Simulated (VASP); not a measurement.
# ZrW2 (Fd-3m) in VASP: single point with r2SCAN

Aim: the single point of ZrW2 with r2SCAN.

Everything below comes from runs of VASP 6.6.1. Logs are shortened: lines on timing, memory, paths and dates and some standing lists are left out, and cuts for length are marked.

## Step 1: The cell of the first run

Symmetry: Fd-3m, No. 227, cubic system. Conventional cell: a = 7.630 Å, b = 7.630 Å, c = 7.630 Å, α = 90.00°, β = 90.00°, γ = 90.00°. Zr (site symmetry -43m) has 12 W at 3.16 Å and 4 Zr at 3.30 Å within 4.2 Å. W (site symmetry -3m) has 6 W at 2.70 Å and 6 Zr at 3.16 Å within 3.6 Å.

## Step 2: Single point, r2SCAN

POSCAR reads:

```
ZrW2
1.0
    0.0000000000      3.8150630674      3.8150630674
    3.8150630674      0.0000000000      3.8150630674
    3.8150630674      3.8150630674      0.0000000000
Zr W
2 4
Direct
    0.7500000000      0.7500000000      0.7500000000
    0.5000000000      0.5000000000      0.5000000000
    0.1250000000      0.6250000000      0.1250000000
    0.1250000000      0.1250000000      0.6250000000
    0.6250000000      0.1250000000      0.1250000000
    0.1250000000      0.1250000000      0.1250000000
```

INCAR.step1 reads:

```
SYSTEM = ZrW2
ALGO = Normal ; EDIFF = 1E-4
ENCUT = 520 ; GGA = PE
ISMEAR = 0 ; LASPH = .True.
LCHARG = .False. ; LREAL = .False.
LWAVE = .True. ; NBANDS = 49
NELM = 100 ; PREC = Accurate
SIGMA = 0.1
```

INCAR.step2 reads:

```
SYSTEM = ZrW2
ALGO = Normal ; EDIFF = 1E-6
ENCUT = 520 ; ISIF = 2
ISMEAR = 0 ; ISTART = 1
LASPH = .True. ; LCHARG = .False.
LMIXTAU = .True. ; LREAL = .False.
LWAVE = .False. ; METAGGA = R2SCAN
NBANDS = 49 ; NELM = 100
PREC = Accurate ; SIGMA = 0.1
```

KPOINTS reads:

```
k-points
0
Gamma
  8 8 8
  0 0 0
```

Potentials or basis: VASP PAW PBE potentials, release 64 (Zr_sv, W_sv).

Launch:

```sh
cat potpaw_PBE.64/Zr_sv/POTCAR potpaw_PBE.64/W_sv/POTCAR > POTCAR
cp INCAR.step1 INCAR
mpirun -np 1 vasp_std > vasp.out
cp INCAR.step2 INCAR
mpirun -np 1 vasp_std > vasp.out
```

OUTCAR:

```text
SYSTEM = ZrW2
   EDIFF = 1E-6
   ENCUT = 520
   ISIF = 2
   ISMEAR = 0
   ISTART = 1
   LASPH = .True.
   LREAL = .False.
   METAGGA = R2SCAN
   NELM = 100
   PREC = Accurate

 ion  position               nearest neighbor table
   1  0.750  0.750  0.750-   4 3.16   6 3.16   5 3.16   3 3.16   5 3.16   3 3.16   4 3.16   5 3.16
                             6 3.16   3 3.16   4 3.16   6 3.16   2 3.30   2 3.30   2 3.30   2 3.30
   2  0.500  0.500  0.500-   3 3.16   5 3.16   6 3.16   4 3.16   4 3.16   6 3.16   3 3.16   5 3.16
                             6 3.16   3 3.16   4 3.16   5 3.16   1 3.30   1 3.30   1 3.30   1 3.30
   3  0.125  0.625  0.125-   6 2.70   4 2.70   4 2.70   5 2.70   6 2.70   5 2.70   2 3.16   1 3.16
                             1 3.16   2 3.16   1 3.16   2 3.16
   4  0.125  0.125  0.625-   6 2.70   3 2.70   5 2.70   6 2.70   3 2.70   5 2.70   1 3.16   2 3.16
                             2 3.16   1 3.16   2 3.16   1 3.16
   5  0.625  0.125  0.125-   6 2.70   4 2.70   3 2.70   3 2.70   4 2.70   6 2.70   1 3.16   2 3.16
                             1 3.16   2 3.16   1 3.16   2 3.16
   6  0.125  0.125  0.125-   3 2.70   4 2.70   5 2.70   4 2.70   3 2.70   5 2.70   2 3.16   1 3.16
                             2 3.16   1 3.16   2 3.16   1 3.16

  LATTYP: Found a face centered cubic cell.
 ALAT       =     7.6301261348

  Lattice vectors:

 A1 = (   0.0000000000,   3.8150630674,   3.8150630674)
 A2 = (   3.8150630674,   0.0000000000,   3.8150630674)
 A3 = (   3.8150630674,   3.8150630674,   0.0000000000)

Analysis of symmetry for initial positions (statically):
=====================================================================
 Subroutine PRICEL returns:
 Original cell was already a primitive cell.

 Routine SETGRP: Setting up the symmetry group for a
 face centered cubic supercell.

 Subroutine GETGRP returns: Found 48 space group operations
 (whereof 24 operations were pure point group operations)
 out of a pool of 48 trial point group operations.

The static configuration has the point symmetry T_d .
 The point group associated with its full space group is O_h .

Analysis of symmetry for dynamics (positions and initial velocities):
=====================================================================
 Subroutine PRICEL returns:
 Original cell was already a primitive cell.

 Routine SETGRP: Setting up the symmetry group for a
 face centered cubic supercell.

 Subroutine GETGRP returns: Found 48 space group operations
 (whereof 24 operations were pure point group operations)
 out of a pool of 48 trial point group operations.

The dynamic configuration has the point symmetry T_d .
 The point group associated with its full space group is O_h .

 Subroutine INISYM returns: Found 48 space group operations
 (whereof 24 operations are pure point group operations),
 and found     1 'primitive' translations

----------------------------------------------------------------------------------------

                                     Primitive cell

  volume of cell :     111.0542

  direct lattice vectors                    reciprocal lattice vectors
     0.000000000  3.815063067  3.815063067    -0.131059432  0.131059432  0.131059432
     3.815063067  0.000000000  3.815063067     0.131059432 -0.131059432  0.131059432
     3.815063067  3.815063067  0.000000000     0.131059432  0.131059432 -0.131059432

  length of vectors
     5.395313931  5.395313931  5.395313931     0.227001596  0.227001596  0.227001596

  position of ions in fractional coordinates (direct lattice)
     0.750000000  0.750000000  0.750000000
     0.500000000  0.500000000  0.500000000
     0.125000000  0.625000000  0.125000000
     0.125000000  0.125000000  0.625000000
     0.625000000  0.125000000  0.125000000
     0.125000000  0.125000000  0.125000000

  ion indices of the primitive-cell ions
   primitive index   ion index
                 1           1
                 2           2
                 3           3
                 4           4
                 5           5
                 6           6

----------------------------------------------------------------------------------------

 KPOINTS: k-points

Automatic generation of k-mesh.
 Grid dimensions read from file:
 generate k-points for:    8    8    8

 Generating k-lattice:

  Cartesian coordinates                     Fractional coordinates (reciprocal lattice)
    -0.016382429  0.016382429  0.016382429     0.125000000  0.000000000  0.000000000
     0.016382429 -0.016382429  0.016382429     0.000000000  0.125000000  0.000000000
     0.016382429  0.016382429 -0.016382429     0.000000000  0.000000000  0.125000000

  Length of vectors
     0.028375199  0.028375199  0.028375199

  Shift w.r.t. Gamma in fractional coordinates (k-lattice)
     0.000000000  0.000000000  0.000000000

 Subroutine IBZKPT returns following result:
 ===========================================

 Found     29 irreducible k-points:

 Following reciprocal coordinates:
            Coordinates               Weight
  0.000000  0.000000  0.000000      1.000000
  0.125000  0.000000  0.000000      8.000000
  0.250000  0.000000  0.000000      8.000000
  0.375000  0.000000  0.000000      8.000000
  0.500000  0.000000  0.000000      4.000000
  0.125000  0.125000  0.000000      6.000000
[... 16 lines left out ...]
  0.500000  0.250000  0.125000     48.000000
 -0.375000  0.250000  0.125000     24.000000
 [... further k-points ...]
   k-points           NKPTS =     29   k-points in BZ     NKDIM =     29   number of bands    NBANDS=     49
   number of dos      NEDOS =    301   number of ions     NIONS =      6
   total plane-waves  NPLWV =  64000
   dimension x,y,z NGX =    40 NGY =   40 NGZ =   40
   dimension x,y,z NGXF=    80 NGYF=   80 NGZF=   80
   ions per type =               2   4
   NGX,Y,Z   is equivalent  to a cutoff of  12.33, 12.33, 12.33 a.u.
   NGXF,Y,Z  is equivalent  to a cutoff of  24.65, 24.65, 24.65 a.u.
 SYSTEM =  ZrW2
   PREC   = accura    normal or accurate (medium, high low for compatibility)
   ISTART =      1    job   : 0-new  1-cont  2-samecut
   ICHARG =      0    charge: 1-file 2-atom 10-const
   ISPIN  =      1    spin polarized calculation?
   LNONCOLLINEAR =      F non collinear calculations
   LSORBIT =      F    spin-orbit coupling
   LASPH  =      T    aspherical Exc in radial PAW
   ENCUT  =  520.0 eV  38.22 Ry    6.18 a.u.  10.03 10.03 10.03*2*pi/ulx,y,z
   NELM   =    100;   NELMIN=  2; NELMDL=  0     # of ELM steps
   EDIFF  = 0.1E-05   stopping-criterion for ELM
   LREAL  =      F    real-space projection
   EDIFFG = 0.1E-04   stopping-criterion for IOM
   NSW    =      0    number of steps for IOM
   IBRION =     -1    ionic relax: 0-MD 1-quasi-New 2-CG
   NFREE  =      0    steps in history (QN), initial steepest desc. (CG)
   ISIF   =      2    stress and relaxation
   ISYM   =      2    0-nonsym 1-usesym 2-fastsym
   POTIM  = 0.5000    time-step for ionic-motion
   TEBEG  =    0.0;   TEEND  =   0.0 temperature during run
   PSTRESS=    0.0 pullay stress
   NELECT =      80.0000    total number of electrons
   NUPDOWN=      -1.0000    fix difference up-down
   EMIN   =  10.00;   EMAX   =-10.00  energy-range for DOS
   EFERMI =   0.00;   METHOD = LEGACY
   ISMEAR =     0;   SIGMA  =   0.10  broadening in eV -4-tet -1-fermi 0-gaus
   EFERMI_NEDOS =   21; number of points for ismear=-14 and -15
   IALGO  =     38    algorithm
   IMIX   =      4    mixing-type and parameters
     AMIX     =   0.40;   BMIX     =  1.00
     AMIX_MAG =   1.60;   BMIX_MAG =  1.00
  volume/ion in A,a.u.               =      18.51       124.91
  Fermi-wavevector in a.u.,A,eV,Ry     =   1.467551  2.773269 29.302935  2.153705
  Thomas-Fermi vector in A             =   2.583155
   LORBIT       =      0    0 simple, 1 ext, 2 COOP (PROOUT), +10 PAW based schemes
   METAGGA = R2SCAN    functional components
   LHFCALC =     F    Hartree Fock is set to
   AEXX    =    0.0000 exact exchange contribution
   IVDW    =     0    specifies the selected vdW correction
   LEPSILON=     F    determine dielectric tensor
   LRPA    =     F    only Hartree local field effects (RPA)
 non-spin polarized calculation
 Gauss-broadening in eV      SIGMA  =   0.10
  energy-cutoff  :      520.00
  volume of cell :      111.05
 maximum number of plane-waves:      3028
   NGX = 21   NGY = 21   NGZ = 21

 number of electron      80.0000002 magnetization

 Free energy of the ion-electron system (eV)
  ---------------------------------------------------
  ext. energy  EPLUGINS =         0.00000000
  ---------------------------------------------------
  free energy    TOTEN  =      -251.80311898 eV

  energy without entropy =     -251.78994016  energy(sigma->0) =     -251.79652957

 E-fermi :   9.5584     XC(G=0): -13.6460

 val. band max:        9.5400053931   @ k =   0.1250   0.0000   0.0000
 cond. band min:       9.5729081510   @ k =  -0.2500   0.3750   0.1250
 fundamental gap:      0.0329027579
 Fermi energy:         9.5583664391

 k-point     1 :       0.0000    0.0000    0.0000
  band No.  band energies     occupation
      1     -65.8159      2.00000
      2     -65.6546      2.00000
      3     -65.6546      2.00000
      4     -65.6546      2.00000
      5     -40.4517      2.00000
      6     -40.3833      2.00000
[... 41 lines left out ...]
     48      12.3060      0.00000
     49      13.6840      0.00000

 k-point     2 :       0.1250    0.0000    0.0000
  band No.  band energies     occupation
      1     -65.8114      2.00000
      2     -65.6592      2.00000
      3     -65.6547      2.00000
      4     -65.6547      2.00000
      5     -40.4499      2.00000
      6     -40.3852      2.00000
[... 41 lines left out ...]
     48      12.3239      0.00000
     49      13.6837      0.00000

 k-point     3 :       0.2500    0.0000    0.0000
  band No.  band energies     occupation
      1     -65.7992      2.00000
      2     -65.6717      2.00000
      3     -65.6547      2.00000
      4     -65.6547      2.00000
      5     -40.4450      2.00000
      6     -40.3905      2.00000
[... 1081 lines left out ...]
     48      12.9893      0.00000
     49      13.0605      0.00000

 k-point    24 :      -0.3750    0.2500    0.1250
  band No.  band energies     occupation
      1     -65.7642      2.00000
      2     -65.7072      2.00000
      3     -65.6547      2.00000
      4     -65.6547      2.00000
      5     -40.4306      2.00000
      6     -40.4057      2.00000
[... 41 lines left out ...]
     48      12.7966      0.00000
     49      13.0036      0.00000

 [... further k-points ...]

------------------------ aborting loop because EDIFF is reached ----------------------------------------

  FORCE on cell =-STRESS in cart. coord.  units (eV):
  Direction    XX          YY          ZZ          XY          YZ          ZX
  --------------------------------------------------------------------------------------
  -------------------------------------------------------------------------------------
  Total        0.3481550      0.3481550      0.3481550      0.0000000      0.0000000     -0.0000000
  in kB        5.0228252      5.0228252      5.0228252      0.0000000      0.0000000     -0.0000000
  external PRESSURE =       5.0228252 kB  Pullay stress =       0.0000000 kB

 VOLUME and BASIS-vectors are now :
 -----------------------------------------------------------------------------
  energy-cutoff  :      520.00
  volume of cell :      111.05
      direct lattice vectors                 reciprocal lattice vectors
     0.000000000  3.815063067  3.815063067    -0.131059432  0.131059432  0.131059432
     3.815063067  0.000000000  3.815063067     0.131059432 -0.131059432  0.131059432
     3.815063067  3.815063067  0.000000000     0.131059432  0.131059432 -0.131059432

 POSITION                                       TOTAL-FORCE (eV/Angst)
 -----------------------------------------------------------------------------------
      5.72259      5.72259      5.72259         0.000000      0.000000      0.000000
      3.81506      3.81506      3.81506        -0.000000     -0.000000     -0.000000
      2.86130      0.95377      2.86130         0.000000      0.000000     -0.000000
      2.86130      2.86130      0.95377         0.000000      0.000000     -0.000000
      0.95377      2.86130      2.86130         0.000000      0.000000     -0.000000
      0.95377      0.95377      0.95377         0.000000      0.000000     -0.000000
 -----------------------------------------------------------------------------------
    total drift:                                0.000000     -0.000000      0.000000

  FREE ENERGIE OF THE ION-ELECTRON SYSTEM (eV)
  ---------------------------------------------------
  free  energy   TOTEN  =      -251.8031189810 eV

  energy  without entropy=     -251.7899401622  energy(sigma->0) =     -251.79652957
```

Run time: 6.1 min. Hardware: 1 thread of AMD EPYC 9R14 (Zen 4), shared host; peak memory 0.3 GiB.

What came out:

| Quantity | Value |
| --- | --- |
| Free energy | -251.8031 eV |
| Pressure | 0.5 GPa |
| Band gap on the k mesh | zero (bands 40 and 41 overlap by 1.66 eV) |

Caveat: the PAW data sets were made with another functional, which shifts forces and pressure a little; spin-orbit coupling is left out, which moves the levels of the heavy elements.

The gap in the log of VASP goes by the Fermi energy; the results here count the filled bands.